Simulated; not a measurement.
Runs of the program on LiPb. It takes space group Pm-3m (No. 221, cubic). Conventional cell: a = 3.522 Å, b = 3.522 Å, c = 3.522 Å, α = 90.00°, β = 90.00°, γ = 90.00°. Pb (site symmetry m-3m) has 8 Li at 3.05 Å as nearest neighbours. Li (site symmetry m-3m) is surrounded by 8 Pb at 3.05 Å.

```tsv
level	cutoff (eV)	gap on the mesh (eV)	pressure (GPa)	relaxed volume (Å³/atom)
revPBE	420	none	0.0	23.62
PBEsol	420	none	0.0	21.70
BLYP	420	none	0.0	24.24
r2SCAN	500	none	0.0	22.22
RPBE	420	none	0.0	(b)
LDA	420	none	0.0	(a)
```

Alike in all rows: task relaxation of cell and atoms; potentials or basis built-in PAW; no spin polarisation; cell relaxed; k mesh 8 × 8 × 8; smearing fermi-dirac 0.05 eV.

Problem. Estimate the missing entries.

Solution. (a) 20.74; (b) 23.80.

Caveats: the plane-wave basis is chosen anew once the cell has moved, so the energies of steps on either side of that aren't comparable; the PAW data sets come from PBE, with cores solved anew for the run's functional, which leaves a small shift of forces and pressure.

A k mesh can miss the band edges, and the runs leave out spin-orbit coupling on Pb.

A gap of «none» marks a metal or a gap under the smearing width.

Runs at the PBE level aren't shown here.

Time and hardware: 6 timed runs behind this (inputs of 2 atoms) needed 4.3 to 11 s of wall time each (median 4.7 s), on 2 threads of Intel Xeon Platinum 8259CL (Skylake/Cascade Lake). For example: BLYP cell relaxation, 4.3 s; r2SCAN cell relaxation, 11 s. The times give a sense of scale, and aren't a controlled comparison. The hosts were shared, so the times are rough. The program was a development build.
